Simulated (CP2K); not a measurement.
# TiC (Fm-3m) in CP2K: reference runs

How does TiC come out in PBE? The cell is run as given and disturbed.

All numbers are computed with CP2K 2026.2; they aren't measurements. Logs are shortened: lines on timing, memory, paths and dates and some standing lists are left out, and cuts for length are marked.

### 1 The structure

The structure is cubic, space group Fm-3m (No. 225). The conventional cell has a = 4.331 Å, b = 4.331 Å, c = 4.331 Å, α = 90.00°, β = 90.00°, γ = 90.00°. Ti (site symmetry m-3m) is surrounded by 6 C at 2.17 Å. Around C (site symmetry m-3m) lie 6 Ti at 2.17 Å.

The cell is a database's computed one.

### 2 Single point, PBE

Contents of tic_scf.inp:

```
&GLOBAL
  PROJECT tic_scf
  RUN_TYPE ENERGY_FORCE
  PRINT_LEVEL LOW
&END GLOBAL
&FORCE_EVAL
  METHOD QS
  STRESS_TENSOR ANALYTICAL
  &DFT
    BASIS_SET_FILE_NAME BASIS_MOLOPT_UZH
    POTENTIAL_FILE_NAME POTENTIAL_UZH
    &MGRID
      CUTOFF 450
      REL_CUTOFF 60
      NGRIDS 4
    &END MGRID
    &QS
      METHOD GPW
      EPS_DEFAULT 1.0E-10
    &END QS
    &KPOINTS
      SCHEME MONKHORST-PACK 11 11 11
      GAMMA_CENTERED T
      SYMMETRY T
      SYMMETRY_BACKEND SPGLIB
    &END KPOINTS
    &SCF
      SCF_GUESS ATOMIC
      EPS_SCF 1.0E-6
      MAX_SCF 100
      ADDED_MOS 13
      CHOLESKY OFF
      EPS_EIGVAL 1.0E-7
      &DIAGONALIZATION ON
        ALGORITHM STANDARD
      &END DIAGONALIZATION
      &MIXING ON
        METHOD BROYDEN_MIXING
        ALPHA 0.4
        BETA 1.5
        NBUFFER 8
      &END MIXING
      &SMEAR ON
        METHOD FERMI_DIRAC
        ELECTRONIC_TEMPERATURE [K] 580.226
      &END SMEAR
    &END SCF
    &XC
      &XC_FUNCTIONAL PBE
      &END XC_FUNCTIONAL
    &END XC
    &PRINT
      &KPOINTS ON
      &END KPOINTS
      &MULLIKEN ON
      &END MULLIKEN
      &MO ON
        ENERGIES T
        OCCUPATION_NUMBERS T
        &EACH
          QS_SCF 0
        &END EACH
        ADD_LAST NUMERIC
      &END MO
      &LOWDIN ON
      &END LOWDIN
      &HIRSHFELD ON
        SHAPE_FUNCTION DENSITY
      &END HIRSHFELD
    &END PRINT
  &END DFT
  &SUBSYS
    &CELL
      A 3.0627889610 0.0000000000 0.0000000000
      B 1.5313944805 2.6524530467 0.0000000000
      C 1.5313944805 0.8841510156 2.5007567148
      PERIODIC XYZ
    &END CELL
    &COORD
      SCALED
      Ti  0.0000000000 0.0000000000 0.0000000000
      C   0.5000000000 0.5000000000 0.5000000000
    &END COORD
    &KIND Ti
      BASIS_SET TZVP-MOLOPT-PBE-GTH-q12
      POTENTIAL GTH-PBE-q12
    &END KIND
    &KIND C
      BASIS_SET TZVP-MOLOPT-PBE-GTH-q4
      POTENTIAL GTH-PBE-q4
    &END KIND
    &PRINT
      &ATOMIC_COORDINATES ON
      &END ATOMIC_COORDINATES
      &CELL ON
      &END CELL
      &SYMMETRY ON
      &END SYMMETRY
    &END PRINT
  &END SUBSYS
  &PRINT
    &FORCES ON
    &END FORCES
    &STRESS_TENSOR ON
    &END STRESS_TENSOR
  &END PRINT
&END FORCE_EVAL
```

Potentials or basis: POTENTIAL_UZH Ti GTH-PBE-q12, C GTH-PBE-q4; TZVP-MOLOPT-PBE-GTH basis.

Launch:

```sh
OMP_NUM_THREADS=1 cp2k.psmp -i tic_scf.inp -o tic_scf.out
```

tic_scf.out:

```text

 CP2K| version string:                                       CP2K version 2026.2
 CP2K| Input file name                                               tic_scf.inp

 GLOBAL| Force Environment number                                              1
 GLOBAL| Basis set file name                                    BASIS_MOLOPT_UZH
 GLOBAL| Potential file name                                       POTENTIAL_UZH
 GLOBAL| MM Potential file name                                     MM_POTENTIAL
 GLOBAL| Coordinate file name                                      __STD_INPUT__
 GLOBAL| Method name                                                        CP2K
 GLOBAL| Project name                                                    tic_scf
 GLOBAL| Run type                                                   ENERGY_FORCE
 GLOBAL| FFT library                                                       FFTW3
[... 6 lines left out ...]
 GLOBAL| Total number of message passing processes                             1
 GLOBAL| Number of threads for this process                                    1
 GLOBAL| CPU model name                                                  UNKNOWN

 CELL| Volume [angstrom^3]:                                            20.315907
 CELL| Vector a [angstrom]:       3.063     0.000     0.000   |a| =     3.062789
 CELL| Vector b [angstrom]:       1.531     2.652     0.000   |b| =     3.062789
 CELL| Vector c [angstrom]:       1.531     0.884     2.501   |c| =     3.062789
 CELL| Angle (b,c), alpha [degree]:                                    60.000000
 CELL| Angle (a,c), beta  [degree]:                                    60.000000
 CELL| Angle (a,b), gamma [degree]:                                    60.000000
 CELL| Numerically orthorhombic:                                              NO
 CELL| Periodicity                                                           XYZ

 CELL_REF| Volume [angstrom^3]:                                        20.315907
 CELL_REF| Vector a [angstrom     3.063     0.000     0.000   |a| =     3.062789
 CELL_REF| Vector b [angstrom     1.531     2.652     0.000   |b| =     3.062789
 CELL_REF| Vector c [angstrom     1.531     0.884     2.501   |c| =     3.062789
 CELL_REF| Angle (b,c), alpha [degree]:                                60.000000
 CELL_REF| Angle (a,c), beta  [degree]:                                60.000000
 CELL_REF| Angle (a,b), gamma [degree]:                                60.000000
 CELL_REF| Numerically orthorhombic:                                          NO
 CELL_REF| Periodicity                                                       XYZ
[... 10 lines left out ...]

  Total number of            - Atomic kinds:                                   2
                             - Atoms:                                          2
                             - Shell sets:                                     2
                             - Shells:                                        18
                             - Primitive Cartesian functions:                 11
                             - Cartesian basis functions:                     59
                             - Spherical basis functions:                     52

  Maximum angular momentum of- Orbital basis functions:                        3
                             - Local part of the GTH pseudopotential:          2
                             - Non-local part of the GTH pseudopotential:      3

 MODULE QUICKSTEP: ATOMIC COORDINATES IN ANGSTROM

   Atom Kind Element         X             Y             Z       Z(eff)     Mass
      1    1 Ti   22      0.000000      0.000000      0.000000  12.0000  47.8670
      2    2 C     6      3.062789      1.768302      1.250378   4.0000  12.0107

 Crystal Symmetry Information
       International Symbol:                                               Fm-3m
       Point Group Symbol:                                                  m-3m
       Schoenflies Symbol:                                                  Oh^5
       Number of Symmetry Operations:                                         48

 SCF PARAMETERS         Density guess:                                    ATOMIC
[... 9 lines left out ...]
                        --------------------------------------------------------
                        level_shift [a.u.]:                             0.000000
                        added MOs                                        13    0
                        --------------------------------------------------------
                        Mixing method:                            BROYDEN_MIXING
                                                charge density mixing in g-space
                        --------------------------------------------------------
                        Smear method:                                FERMI_DIRAC
                        Electronic temperature [K]:                        580.2
                        Electronic temperature [a.u.]:                  1.84E-03
                        Accuracy threshold:                             1.00E-10
                        --------------------------------------------------------
                        No outer SCF

 *******************************************************************************
                                    Kpoints
 *******************************************************************************
 BRILLOUIN| K-point scheme                                        Monkhorst-Pack
 BRILLOUIN| K-Point grid                                            11   11   11
 BRILLOUIN| Gamma-centered k-point mesh                                     ON
 BRILLOUIN| K-point symmetry accuracy                               0.100000E-05
 BRILLOUIN| K-Point point group symmetrization                                ON
 BRILLOUIN| Symmetry backend                                             SPGLIB
 BRILLOUIN| Symmetry reduction method                                    SPGLIB
 BRILLOUIN| Wavefunction type                                            COMPLEX
 BRILLOUIN| List of Kpoints [2 Pi/Bohr]                                       56
 BRILLOUIN| Number           Weight            X              Y              Z
 BRILLOUIN|     1           0.00601       -0.45455       -0.45455       -0.45455
 BRILLOUIN|     2           0.01803       -0.45455       -0.45455       -0.36364
 BRILLOUIN|     3           0.01803       -0.45455       -0.45455       -0.27273
 BRILLOUIN|     4           0.01803       -0.45455       -0.45455       -0.18182
 BRILLOUIN|     5           0.01803       -0.45455       -0.45455       -0.09091
 BRILLOUIN|     6           0.00451       -0.45455       -0.45455        0.00000
[... 32 lines left out ...]
 BRILLOUIN|    39           0.01803       -0.36364       -0.27273       -0.27273
 BRILLOUIN|    40           0.03606       -0.36364       -0.27273       -0.18182
 [... further k-points ...]
 *******************************************************************************

 Extrapolation method: initial_guess

 Number of electrons:                                                         16
 Number of occupied orbitals:                                                  8
 Number of molecular orbitals:                                                21

 Number of orbital functions:                                                 52
 Number of independent orbital functions:                                     52

 SCF WAVEFUNCTION OPTIMIZATION

  Step     Update method      Time    Convergence         Total energy    Change
  ------------------------------------------------------------------------------
     1 NoMix/Diag. 0.40E+00   13.9     1.22486311       -64.3989610134 -6.44E+01
     2 Broy./Diag. 0.40E+00    9.5     0.29656262       -65.0069901803 -6.08E-01
     3 Broy./Diag. 0.40E+00    9.4     0.10284970       -64.0747694085  9.32E-01
     4 Broy./Diag. 0.40E+00    9.5     0.08529741       -63.7691171264  3.06E-01
     5 Broy./Diag. 0.40E+00    9.5     0.01807713       -63.9403966755 -1.71E-01
     6 Broy./Diag. 0.40E+00    9.3     0.00498258       -63.8480030656  9.24E-02
     7 Broy./Diag. 0.40E+00    9.4     0.00135552       -63.8202865774  2.77E-02
     8 Broy./Diag. 0.40E+00    9.2     0.00036861       -63.8187927655  1.49E-03
     9 Broy./Diag. 0.40E+00    9.0     0.00013365       -63.8219791059 -3.19E-03
    10 Broy./Diag. 0.40E+00    9.2     0.00006421       -63.8228293453 -8.50E-04
    11 Broy./Diag. 0.40E+00    9.2     0.00000942       -63.8227014533  1.28E-04
    12 Broy./Diag. 0.40E+00    9.1     0.00000040       -63.8226776337  2.38E-05

  *** SCF run converged in    12 steps ***

  Electronic density on regular grids:        -15.9999999990        0.0000000010
  Core density on regular grids:               15.9999999992       -0.0000000008
  Total charge density on r-space grids:        0.0000000002
  Total charge density g-space grids:           0.0000000002

  Overlap energy of the core charge distribution:               0.00000000000007
  Self energy of the core charge distribution:               -119.95781514469986
  Core Hamiltonian energy:                                     31.08876667553523
  Hartree energy:                                              34.13387289382039
  Exchange-correlation energy:                                 -9.08741433175556
  Electronic entropic energy:                                  -0.00008772663088
  Fermi energy:                                                 0.44424289890603

  Total energy:                                               -63.82267763370015
  Total energy (extrapolated to T->0):                        -63.82263377038471

 MO| EIGENVALUES AND OCCUPATION NUMBERS FOR K POINT 1
 MO|
 MO|  Index      Eigenvalue [a.u.]        Eigenvalue [eV]             Occupation
 MO|      1              -1.634043             -44.464578               2.000000
 MO|      2              -0.774178             -21.066455               2.000000
 MO|      3              -0.757824             -20.621440               2.000000
 MO|      4              -0.757824             -20.621440               2.000000
 MO|      5               0.109209               2.971716               2.000000
 MO|      6               0.233370               6.350323               2.000000
[... 372 lines left out ...]
 MO|     20               1.578848              42.962630               0.000000
 MO|     21               1.625632              44.235704               0.000000
 MO| Sum:                                                              16.000000
 MO| E(Fermi):            0.444243 a.u.         12.088464 eV
 MO| Band gap:            0.111454 a.u.          3.032823 eV

 [... the levels of further k-points ...]

 !-----------------------------------------------------------------------------!
                     Mulliken Population Analysis

 #  Atom  Element  Kind  Atomic population                           Net charge
       1     Ti       1         12.009067                             -0.009067
       2     C        2          3.990933                              0.009067
 # Total charge                             16.000000                 -0.000000

 !-----------------------------------------------------------------------------!

 !-----------------------------------------------------------------------------!
                           Hirshfeld Charges

  #Atom  Element  Kind  Ref Charge     Population                    Net charge
      1       Ti     1      12.000         11.729                         0.271
      2       C      2       4.000          4.271                        -0.271

  Total Charge                                                           -0.000
 !-----------------------------------------------------------------------------!

 LOWDIN POPULATION ANALYSIS

 #  Atom  Element  Kind  Atomic population                           Net charge
       1     Ti       1         12.635745                             -0.635745
       2     C        2          3.364255                              0.635745
 # Total charge                             16.000000                  0.000000

 ENERGY| Total FORCE_EVAL ( QS ) energy [hartree]            -63.822677990753007

 FORCES| Atomic forces [hartree/bohr]
 FORCES|   Atom     x               y               z               |f|
 FORCES|      1  2.04903057E-14  1.14745350E-14  5.57951625E-15   2.41381147E-14
 FORCES|      2 -2.24982073E-15  3.67674167E-15 -8.86119213E-17   4.31137735E-15
 FORCES| Sum     1.82404850E-14  1.51512767E-14  5.49090433E-15
 FORCES| Total atomic force                                       2.43398132E-14

 STRESS| Analytical stress tensor [bar]
 STRESS|                        x                   y                   z
 STRESS|      x        7.90451567220E+03  -2.96342536257E+01  -2.09404427160E+01
 STRESS|      y       -2.96342536257E+01   7.93869188237E+03  -1.21842860104E+01
 STRESS|      z       -2.09404427160E+01  -1.21842860104E+01   7.94740340011E+03
 STRESS| 1/3 Trace                                             7.93020365156E+03
 STRESS| Determinant                                           4.98699949856E+11

 STRESS| Eigenvectors and eigenvalues of the analytical stress tensor [bar]
 STRESS|                        1                   2                   3
 STRESS| Eigenvalues   7.87883551585E+03   7.95578390392E+03   7.95599153492E+03
 STRESS|      x           0.816264134471     -0.571436052789     -0.084697699786
 STRESS|      y           0.471938665028      0.744200066945     -0.472694570320
 STRESS|      z           0.333146753290      0.345871504944      0.877146591420
```

Wall time 2.3 min (1 thread of Arm Neoverse V1, shared host); peak memory 0.32 GiB.

Results:

| Quantity | Value |
| --- | --- |
| Free energy | -1736.7034 eV |
| Pressure | 0.8 GPa |
| Band gap on the k mesh | none (metal or under the smearing width) |
| Mulliken charges | Ti -0.01; C +0.01 e |
| Hirshfeld charges | Ti +0.27; C -0.27 e |

Levels at points of the mesh, in eV from the Fermi level:
```csv
k point,band 5,band 6,band 7,band 8,band 9,band 10,band 11,band 12
"(0.00, 0.00, 0.00)",-12.46,0.63,0.63,0.63,1.61,1.61,1.61,1.65
```

Caveat: Mulliken charges move with the basis; the basis of atomic orbitals isn't converged, which shifts pressures, moduli and gaps.

(Continued in part 2 of 2.)
